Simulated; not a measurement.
The system is TaSe2.

```xyz
3
Lattice="3.5098 0.0000 0.0000 -1.7549 3.0396 0.0000 0.0000 0.0000 6.5996" Properties=species:S:1:pos:R:3 pbc="T T T"
Ta    0.0000    0.0000    0.0000
Se    0.0000    2.0264    1.6275
Se    1.7549    1.0132    4.9721
```

The cell is a database's computed one.

```yaml
Program: an electronic-structure code
Task: relaxation of cell and atoms
Functional: revPBE
Dispersion: D4
Potentials_or_basis: built-in PAW
Cutoff: "420 eV (not typed: the program's choice for these potentials)"
k_mesh: 9 × 9 × 4
Occupations: fermi-dirac, width 0.05 eV
Spin: no spin polarisation
```

At the start: volume 23.47 Å³/atom.

How do energy, volume and symmetry change on relaxing?

It ends after 6 steps and the volume is 21.08 Å³/atom (-10.2 %); space group P-3m1 (No. 164, to 0.05 Å).

The path:
```csv
step,energy change (eV),largest force (eV/Å),volume (Å³)
1,0.0000,0.3726,70.41
2,-0.0284,0.6629,62.47
3,-0.0855,0.0914,64.50
4,-0.0904,0.0038,63.03
5,-0.0904,0.0015,63.24
6,-0.0896,0.0018,63.24
```

Final structure:
```cif
data_structure
_symmetry_space_group_name_H-M 'P 1'
_symmetry_Int_Tables_number 1
_cell_length_a 3.4401
_cell_length_b 3.4401
_cell_length_c 6.1702
_cell_angle_alpha 90.000
_cell_angle_beta 90.000
_cell_angle_gamma 120.000
_cell_volume 63.24
loop_
_atom_site_label
_atom_site_type_symbol
_atom_site_fract_x
_atom_site_fract_y
_atom_site_fract_z
_atom_site_occupancy
Ta1 Ta 0.00000 0.00000 0.00000 1
Se1 Se 0.33333 0.66667 0.27126 1
Se2 Se 0.66667 0.33333 0.72874 1
```

Caveat: the plane-wave basis is chosen anew once the cell has moved, so the energies of steps on either side of that aren't comparable; the PAW data sets come from PBE, with cores solved anew for the run's functional, which leaves a small shift of forces and pressure.

Cost: the revPBE+D4 cell relaxation behind this (3 atoms in its input) took 20 s of wall time on 2 threads of Arm Neoverse V1, with a peak memory of 0.4 GiB. The command was `dft run input.yaml --threads 2 --pin off --max-ram 5632MiB --backend cpu --events-out ev --progress --plain --runs-dir out`. The host was shared with other jobs. The program was a development build.
